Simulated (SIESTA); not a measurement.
# Nb3Si under changes of volume

One of the cells (18.788 Å³/atom); the others are scaled copies at fixed shape and fractional positions:

```
Nb Si
1.0
     4.22000    0.00000    0.00000
     0.00000    4.22000    0.00000
     0.00000    0.00000    4.22000
Nb Si
3 1
Cartesian
  2.1100 2.1100 0.0000
  2.1100 0.0000 2.1100
  0.0000 2.1100 2.1100
  0.0000 0.0000 0.0000
```

| Property | Result |
| --- | --- |
| Program | SIESTA 5.4.2 |
| Functional | LDA |
| Potentials or basis | PseudoDojo 0.4 standard (LDA files) |
| Basis | DZP (energy shift 0.003 Ry; two zetas on semicore shells) |
| Grid cutoff | 800 Ry |
| Energy shift | 0.003 Ry |
| k mesh | 6 × 6 × 6 |
| Occupations | fermi-dirac, width 0.05 eV |
| Spin | no spin polarisation |

```tsv
volume (Å³/atom)	energy over the lowest point (meV/atom)	pressure (GPa)
17.661	0.00	-14.6
18.036	37.57	-17.3
18.412	81.14	-19.7
18.788	130.00	-21.8
19.164	183.49	-23.6
19.539	241.09	-25.3
19.915	?	?
```

Task: What does the run at 19.915 Å³/atom give?

Result: Energy over the lowest point 302.32 meV/atom; pressure -26.7 GPa.

Worked out: A Birch-Murnaghan fit of order 3 (a polynomial in V^(-2/3)) to the other rows has no minimum within the range. It gives 302.54 meV/atom at 19.915 Å³/atom, against the run's 302.32, and -dE/dV = -26.9 GPa, against -26.7.

Energies are extrapolated to zero smearing.

Caveats: the basis of atomic orbitals isn't converged, which shifts pressures, moduli and gaps.

Timing: 7 timed runs behind this (LDA single point; inputs of 4 atoms) needed 2.9 to 3.8 min of wall time each (median 3.4 min), on one thread of Arm Neoverse V1. Launch command of the longest: `siesta Nb3Si.fdf > Nb3Si.out 2>&1`. The hosts were shared with other jobs.
